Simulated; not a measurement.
A relaxation computed with an electronic-structure code, from input to last step.

```yaml
crystal:
  lattice:
    - [4.038899234, 0.0, 0.0]
    - [-2.019449617, 3.4977893399, 0.0]
    - [0.0, 0.0, 10.2587637039]
  atoms:
    - { symbol: Ca, position: [0.3333333333, 0.6666666667, 0.2924085651] }
    - { symbol: Ca, position: [0.6666666667, 0.3333333333, 0.7924085651] }
    - { symbol: Ge, position: [0.3333333333, 0.6666666667, 0.6046492559] }
    - { symbol: Ge, position: [0.6666666667, 0.3333333333, 0.1046492559] }
    - { symbol: Ge, position: [0.0, 0.0, -4.88209e-05] }
    - { symbol: Ge, position: [0.0, 0.0, 0.4999511791] }
basis:
  ecutwfc: 500
kpoints:
  mp_grid: { grid: [12, 12, 4] }
hamiltonian:
  xc: r2scan
scf:
  occupations: { method: gaussian, width: 0.1 }
output:
  forces: true
  stress: true
  eigenvalues: true
relax:
  adjacent_minimum: "off"
  f_tol: 0.01
  max_steps: 30
  cell: { stress_tol: 0.1, fix: [volume] }
```

```bash
dft run input.yaml --threads 1 --pin off --max-ram 2560MiB --backend cpu --events-out ev --progress --plain --runs-dir out
```

Level of theory: DFT r2SCAN, scalar-relativistic, plane waves, PAW.

The volume is held at 1.03 times that of the relaxed cell.

Of 4 frames 3 are shown, positions in Å and forces in eV/Å; the SCF threshold varies from step to step. Steps run on the plane waves of an earlier cell, with a Pulay correction in the pressure. The basis is chosen afresh for the last frame, the zero of the energies, and at times for earlier ones too; energy and pressure step there, also at an unchanged geometry.

```xyz
6
Lattice="4.0389 0.0000 0.0000 -2.0194 3.4978 0.0000 0.0000 0.0000 10.2588" Properties=species:S:1:pos:R:3:forces:R:3 pbc="T T T" step=1 free_energy_over_end_meV_per_atom=0.12 pressure_GPa=-1.63
Ca    0.0000    2.3319    2.9998    0.0000    0.0000    0.0043
Ca    2.0194    1.1659    8.1291    0.0000    0.0000    0.0043
Ge    0.0000    2.3319    6.2030    0.0000    0.0000   -0.0604
Ge    2.0194    1.1659    1.0736    0.0000    0.0000   -0.0604
Ge    0.0000    0.0000   -0.0005    0.0000    0.0000    0.0560
Ge    0.0000    0.0000    5.1289    0.0000    0.0000    0.0560
6
Lattice="4.0372 0.0000 0.0000 -2.0186 3.4963 0.0000 0.0000 0.0000 10.2675" Properties=species:S:1:pos:R:3:forces:R:3 pbc="T T T" step=2 free_energy_over_end_meV_per_atom=0.03 pressure_GPa=-1.57
Ca    0.0000    2.3309    3.0024    0.0000    0.0000    0.0010
Ca    2.0186    1.1654    8.1361    0.0000    0.0000    0.0010
Ge    0.0000    2.3309    6.2017    0.0000    0.0000    0.0249
Ge    2.0186    1.1654    1.0679    0.0000    0.0000    0.0249
Ge    0.0000    0.0000    0.0060    0.0000    0.0000   -0.0258
Ge    0.0000    0.0000    5.1398    0.0000    0.0000   -0.0258
6
Lattice="4.0348 0.0000 0.0000 -2.0174 3.4942 0.0000 0.0000 0.0000 10.2798" Properties=species:S:1:pos:R:3:forces:R:3 pbc="T T T" step=4 free_energy_over_end_meV_per_atom=0.00 pressure_GPa=-1.58
Ca    0.0000    2.3295    3.0067    0.0000    0.0000    0.0021
Ca    2.0174    1.1647    8.1466    0.0000    0.0000    0.0021
Ge    0.0000    2.3295    6.2102    0.0000    0.0000   -0.0006
Ge    2.0174    1.1647    1.0703    0.0000    0.0000   -0.0006
Ge    0.0000    0.0000    0.0042    0.0000    0.0000   -0.0016
Ge    0.0000    0.0000    5.1441    0.0000    0.0000   -0.0016
```

Time: 4.1 min on 1 thread of Arm Neoverse V2 (shared host), peak memory 0.79 GiB.